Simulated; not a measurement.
**VPt$_{2}$: enthalpy under pressure, worked through**

These are results of an electronic-structure code, DFT PBEsol, scalar-relativistic, plane waves, PAW, not measurements. Run with 420 eV cutoff, 18×18×18 k-mesh, Gaussian smearing of 0.10 eV, no spin polarisation.

Starting point, cell and atoms relaxed:

```
CELL_PARAMETERS angstrom
-1.35372 1.89220 4.15012
1.35372 -1.89220 4.15012
1.35372 1.89220 -4.15012
ATOMIC_POSITIONS crystal
V 0.00000 0.00000 0.00000
Pt 0.33922 0.33922 0.00000
Pt 0.66078 0.66078 0.00000
```

Cell and atoms were relaxed at each target pressure within the start's symmetry (Immm), at zero temperature; other phases can be more stable under pressure. H = E + PV with P the target; E is the free energy at the smearing used, whose derivative the pressure is, per atom and counted from zero pressure.

Spin–orbit coupling is left out, which can shift energies with elements as heavy as these.

| P (GPa) | V (Å³/atom) | E − E0 (meV) | H − H0 (meV) |
| --- | --- | --- | --- |
| 0 | 14.174 | 0.0 | 0.0 |
| 2 | 14.074 | 0.6 | 176.3 |
| 5 | 13.931 | 3.7 | 438.5 |
| 10 | 13.712 | 13.9 | 869.8 |
| 20 | 13.326 | 49.7 | 1713.2 |
| 40 | 12.700 | 165.1 | 3335.8 |

Problem. Thermodynamics gives dH/dP = V along a relaxed path. Integrate V over P by the trapezoid rule and compare with the computed enthalpies.

Solution. With 1 eV/Å³ = 160.22 GPa, each step adds the mean volume times ΔP / 160.22:
```tsv
P (GPa)	∫V dP (meV)	H − H0 (meV)	difference (meV)
2	176.3	176.3	0.0
5	438.5	438.5	0.0
10	869.9	869.8	0.1
20	1713.6	1713.2	0.4
40	3338.1	3335.8	2.3
```

V(P) curves upward, so the trapezoid rule runs high; integrating a smooth curve through the same points (P as a polynomial of degree 4 in ln V) puts that excess at about 2.1 meV at 40 GPa, against the 2.3 meV found.

Problem. At 40 GPa, how much of the enthalpy change is stored energy and how much is the PV term?

Solution. E rises by 165 meV/atom and PV is 40 × 12.700 / 160.22 = 3171 meV/atom, so PV makes 95 % of ΔH. So between rival structures at high pressure a small difference in volume can outweigh the difference in energy: 1 % of this volume is worth 31.7 meV/atom at this pressure.

Problem. What bulk modulus do the lowest pressures give?

Solution. From the pressures that the runs reached, -2.00 GPa (14.279 Å³) and 2.00 GPa (14.074 Å³), B = −ΔP/Δln V = 4.00 / 0.0144 = 278 GPa, a mean over that range.

Cost: 7 of the runs behind this (inputs of 3 atoms) took 54 s to 7.4 min of wall time each (median 71 s), on one thread of AMD EPYC 9R45 (Zen 5) or Arm Neoverse V1. For example: PBEsol cell relaxation, 7.4 min. Launch command: `dft run input.yaml --threads 1 --pin off --max-ram 2560MiB --backend cpu --events-out ev --progress --plain --runs-dir out`. The hosts were shared, so the times are rough. The program was a development build.
